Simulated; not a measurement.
**GaNi: one input, then a changed one**

The geometry is COD entry 1523760, unchecked; take it as a test cell.

First run: DFT, r2SCAN, all-electron LAPW, scalar-relativistic.

Command: `dft run input.yaml --threads 1 --pin off --max-ram 3072MiB --backend cpu --events-out ev --progress --plain --runs-dir out` The run took 2.4 min on 1 thread of Arm Neoverse V1 (shared host), peak memory 0.94 GiB.

```yaml
crystal:
  lattice:
    - [2.886, 0.0, 0.0]
    - [0.0, 2.886, 0.0]
    - [0.0, 0.0, 2.886]
  atoms:
    - { symbol: Ga, position: [0.0, 0.0, 0.0] }
    - { symbol: Ni, position: [0.5, 0.5, 0.5], spin: 1.5 }
magnetization:
  spin_polarized: true
kpoints:
  mp_grid: { grid: [14, 14, 14] }
  band_path:
    path:
      - [0.0, 0.0, 0.0]
      - [0.0, 0.5, 0.0]
      - [0.5, 0.5, 0.0]
      - [0.0, 0.0, 0.0]
      - [0.5, 0.5, 0.5]
      - [0.0, 0.5, 0.0]
      - [0.5, 0.5, 0.5]
      - [0.5, 0.5, 0.0]
    npoints: 5
scf:
  occupations: { method: fermi_dirac, width: 0.08 }
hamiltonian:
  xc: r2scan
  pseudopotentials: { kind: all_electron, lapw: { basis_error: 0.00025 } }
output:
  forces: true
  stress: true
  eigenvalues: true
```

Result: converged; pressure -1.49 GPa; moment 0.00 μB; 16 SCF iterations.

The input is then changed:

```diff
@@ -23,5 +23,5 @@
     npoints: 5
 scf:
-  occupations: { method: fermi_dirac, width: 0.08 }
+  occupations: { method: fermi_dirac, width: 0.025 }
 hamiltonian:
   xc: r2scan
@@ -31,3 +31,4 @@
   stress: true
   eigenvalues: true
+accuracy: high
```

(1) What does the second run give?

Answers

(1) It converged; energy at zero smearing 0.0 meV/atom from the first run; pressure -1.56 GPa; moment 0.00 μB; 16 SCF iterations.
